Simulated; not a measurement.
CaF2 (Fluorite):

```
Ca F
1.0
     0.00000    2.73100    2.73100
     2.73100    0.00000    2.73100
     2.73100    2.73100    0.00000
Ca F
1 2
Direct
  0.00000 0.00000 0.00000
  0.75000 0.75000 0.75000
  0.25000 0.25000 0.25000
```

Program: an electronic-structure code. Alike in all runs: task band structure; potentials or basis all-electron LAPW, scalar-relativistic; no spin polarisation; cell as given; k mesh 8 × 8 × 8; smearing fermi-dirac 0.05 eV; basis error allowed 0.002 eV/atom.

**Question.** Order these runs on this cell by their band gap on the k mesh, lowest first.
A. level LDA; cutoff (eV) 239
B. level PBEsol; cutoff (eV) 240
C. level r2SCAN; cutoff (eV) 240

**Answer.** A (6.91 eV), B (7.11 eV), C (7.95 eV).

Runs at the PBE level aren't shown here.

Time and hardware: 3 timed runs behind this (inputs of 3 atoms) took 5.9 to 6.7 s of wall time each, on 2 threads of Arm Neoverse V2. The hosts were shared, so the times are rough. The program was a development build.
